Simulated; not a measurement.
Relaxed bulk Ge$_{2}$Pt:

```
CELL_PARAMETERS angstrom
5.82482 0.00000 0.00000
0.00000 6.27297 0.00000
0.00000 0.00000 2.99810
ATOMIC_POSITIONS crystal
Ge 0.16929 0.62766 0.00000
Ge 0.83071 0.37234 0.00000
Ge 0.33071 0.12766 0.50000
Ge 0.66929 0.87234 0.50000
Pt 0.00000 0.00000 0.00000
Pt 0.50000 0.50000 0.50000
```

Miller indices refer to the conventional cell of Pnnm (No. 58), a = 5.825 Å, b = 6.273 Å, c = 2.998 Å, α = 90.00°, β = 90.00°, γ = 90.00°.

Consider the (110) slab of 15 planes, 11.7 Å thick with 15 Å of vacuum as cut; outer planes Ge (top) and Ge (bottom), all atoms relaxed.

These are results of an electronic-structure code, DFT PBE, scalar-relativistic, plane waves, PAW, not measurements. Cutoff 420 eV; k points 12×4×1 on the computed 18-atom cell (Γ-centred); Gaussian smearing, width 0.10 eV; no spin polarisation. The cell repeats along c with a dipole correction in the vacuum.

The work function read from the bulk's Fermi level differs by 0.23 eV, so the slab's middle doesn't match the bulk reference (too thin, or relaxed to another structure or magnetic state).

Q: Give the surface energy (mean of both faces).

A: 1.04 J/m².

Q: Predict the work function.

A: 4.53 eV (top), 4.35 eV (bottom).

Q: Give the dipole of the slab along +c, per cell.

A: -0.03 e·Å.

Q: The top two planes lie 0.867 Å apart in the bulk. How does relaxation change this?

A: The spacing becomes 0.771 Å (-11.0 %).

Spin-orbit coupling is left out, which matters for the bands of heavy elements.

Wall-clock times, where recorded: PBE single point (2 runs, 6 to 18 atoms), 18 to 51 s each on 2 threads; PBE cell relaxation (6 atoms), 78 s on one thread; PBE relaxation (18 atoms), 8.6 min on 2 threads. They ran on AMD EPYC 9R45 (Zen 5) or Intel Xeon Platinum 8488C (Sapphire Rapids). Each time covers all that its run computed. The hosts were shared with other jobs. The program was a development build.
